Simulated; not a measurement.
Bi2Te2Se:

```
Bi Te Se
1.0
     2.16097    1.24764   10.58557
    -2.16097    1.24764   10.58557
     0.00000   -2.49527   10.58557
Bi Te Se
2 2 1
Direct
  0.39172 0.39172 0.39172
  0.60828 0.60828 0.60828
  0.78040 0.78040 0.78040
  0.21960 0.21960 0.21960
  0.00000 0.00000 0.00000
```

The cell is a database's computed one.

Program: an electronic-structure code. Alike in all runs: potentials or basis all-electron LAPW, scalar-relativistic; no spin polarisation; cell as given; k mesh 7 × 7 × 7; smearing fermi-dirac 0.05 eV.

Question: Order these runs on this cell by their pressure, lowest first.
A. level BLYP; cutoff (eV) 190; basis error allowed 0.002 eV/atom
B. level r2SCAN; cutoff (eV) 190; basis error allowed 0.002 eV/atom
C. level PBEsol; cutoff (eV) 207; basis error allowed 0.001 eV/atom

Answer: C (-1.4 GPa), B (0.1 GPa), A (4.0 GPa).

Not every run made on this cell is shown here.

Cost: 3 timed runs behind this (inputs of 5 atoms) took 12 to 50 s of wall time each, on 4 threads of AMD EPYC 7R43 (Zen 3) or AMD EPYC 9R45 (Zen 5). The hosts were shared with other jobs. The program was a development build.
